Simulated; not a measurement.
# K (Fm-3m): relaxation of cell and atoms with BPBE+D3(BJ)

Aim: the relaxation of cell and atoms of K with BPBE+D3(BJ).

Everything below comes from runs of the program. Logs are shortened: lines on timing, memory, paths and dates and some standing lists are left out, and cuts for length are marked.

### 1 The undisturbed crystal

The structure is cubic, space group Fm-3m (No. 225). The conventional cell has a = 6.784 Å, b = 6.784 Å, c = 6.784 Å, α = 90.00°, β = 90.00°, γ = 90.00°.

This isn't the form of K at room conditions, which is bcc.

### 2 Relaxation of cell and atoms, BPBE+D3(BJ), non-collinear spin, program default start, spin-orbit coupling (cell strained at random at fixed volume)

File run.py:

```python
import json

import ase.io
import numpy as np

import dft as az

atoms = ase.io.read("POSCAR", format="vasp")

calculation = (
    az.Crystal.from_ase(atoms)
    .calculation()
    .accuracy("high")
    .basis(cutoff=250.0)
    .kpoints(5, 5, 5)
    .functional(exchange="b88", correlation="pbe", dispersion="d3bj")
    .pseudopotentials(kind="paw_fr")
    .spin("noncollinear", soc=True)
    .occupations(method="cold", width=0.1)
    .relax(force_tolerance=0.01, max_steps=40, cell=True, stress_tolerance=0.05)
    .forces()
    .stress()
)
outcome = calculation.run(threads=2, events_out="events.jsonl")

report = outcome.report
for line in open("events.jsonl"):
    event = json.loads(line)
    if event["event"] == "scf_iter":
        d = event["data"]
        print(f"SCF {d['iter']:3d}  HF = {d['harris_foulkes_ev']:.6f} eV  dr2 = {d['dr2_ev']:.2e} eV")
    elif event["event"] in ("relax_step", "md_step"):
        d = event["data"]
        print(f"{event['event']} {d['step']:3d}  E = {d['lagrangian_ev']:.6f} eV")
np.set_printoptions(precision=5, suppress=True, linewidth=110)
print("converged:", report["converged"], "after", report["n_iterations"], "iterations")
print(f"free energy {report['free_energy_ev']:.6f} eV, Fermi level {report['fermi_energy_ev']:.4f} eV")
for key in ("band_edges_ev", "magnetization_mub", "site_moments_mub", "site_moments_nc_mub", "forces_ev_ang",
                "stress_gpa"):
    if report.get(key) is not None:
        print(key, np.array(report[key]), sep="\n")
```

File POSCAR:

```
K
1.0
    0.0025800000      3.3451280000      3.3283110000
    3.4380500000     -0.0930620000      3.4239520000
    3.3570820000      3.3598020000     -0.0120940000
K
1
Direct
    0.0000000000      0.0000000000      0.0000000000
```

Potentials or basis: as the typed override names.

Command:

```console
python run.py
```

Log:

```text
DeckWarning: basis.ecutwfc = 250 eV is below the records' recommended 420 eV, and the density's cutoff is lower with it unless basis.ecutrho_ratio is high enough to keep the records' density cutoff: compare with a run at a higher cutoff
DeckWarning: the engine holds no damping parameters fitted to this dispersion correction and functional, so the run takes those fitted to blyp (hamiltonian.dispersion, under Limitations)
PlacementWarning: RAYON_NUM_THREADS=2 ignored (pool sized by the plan → 2); use plan(threads=…)
SCF   1  HF = -1542.439441 eV  dr2 = 2.16e-02 eV
SCF   2  HF = -1542.437516 eV  dr2 = 1.26e-02 eV
SCF   3  HF = -1542.437635 eV  dr2 = 1.80e-03 eV
SCF   4  HF = -1542.438055 eV  dr2 = 3.57e-05 eV
SCF   5  HF = -1542.438083 eV  dr2 = 6.32e-06 eV
SCF   6  HF = -1542.438089 eV  dr2 = 6.34e-07 eV
SCF   7  HF = -1542.438090 eV  dr2 = 1.15e-08 eV
relax_step   1  E = -1542.438090 eV
SCF   1  HF = -1542.461329 eV  dr2 = 2.00e-05 eV
SCF   2  HF = -1542.461327 eV  dr2 = 9.40e-06 eV
SCF   3  HF = -1542.461327 eV  dr2 = 5.81e-07 eV
[... 74 further cycles ...]
SCF   3  HF = -1542.478003 eV  dr2 = 1.92e-07 eV
SCF   4  HF = -1542.478003 eV  dr2 = 2.61e-08 eV
SCF   5  HF = -1542.478003 eV  dr2 = 1.05e-09 eV
relax_step  15  E = -1542.478003 eV
SCF   1  HF = -1542.469713 eV  dr2 = 7.46e-06 eV
SCF   2  HF = -1542.469713 eV  dr2 = 3.06e-06 eV
SCF   3  HF = -1542.469714 eV  dr2 = 3.94e-08 eV
SCF   4  HF = -1542.469715 eV  dr2 = 3.69e-09 eV
SCF   5  HF = -1542.469715 eV  dr2 = 9.48e-11 eV
SCF   6  HF = -1542.469715 eV  dr2 = 1.66e-11 eV
SCF   7  HF = -1542.469715 eV  dr2 = 1.10e-12 eV
relax_step  16  E = -1542.469715 eV
converged: True after 7 iterations
free energy -1542.469715 eV, Fermi level 2.5141 eV
magnetization_mub
0.0
site_moments_nc_mub
[[0. 0. 0.]]
forces_ev_ang
[[0. 0. 0.]]
stress_gpa
[[ 0.01489  0.01139 -0.01061]
 [ 0.01139  0.02343  0.01506]
 [-0.01061  0.01506 -0.03633]]
```

Wall time 42 s (2 threads of Arm Neoverse N1, shared host); peak memory 0.5 GiB.

These settings aren't checked as converged (typed here: hamiltonian.pseudopotentials = kind paw_fr; magnetization = noncollinear True, spin_orbit True; accuracy = high; basis.ecutwfc = 250 eV): the numbers below hold their error.

What came out:

| Item | Value |
| --- | --- |
| Free energy | -1542.4697 eV |
| Relaxed volume | 64.38 Å³/atom |
| Relaxed cell | a = 4.484 Å, b = 4.486 Å, c = 4.523 Å, α = 59.83°, β = 59.64°, γ = 60.68° |
| Space group after relaxing (to 0.05 Å) | I4/mmm (No. 139) |
| Energy gained by relaxing | 31.6 meV/atom |
| Ionic steps | 16 |
| Pressure after relaxing | 0.0 GPa |
| Net moment | 0.00 μB per cell |
| Absolute moment | 0.00 μB per cell |

Caveat: the potentials were made for another functional, which shifts forces and pressure; the pressure holds a Pulay correction of +2.3 GPa for the finite cutoff; the dispersion damping was fitted for another functional or another form of the correction; the cutoff lies under the one recommended for these potentials.
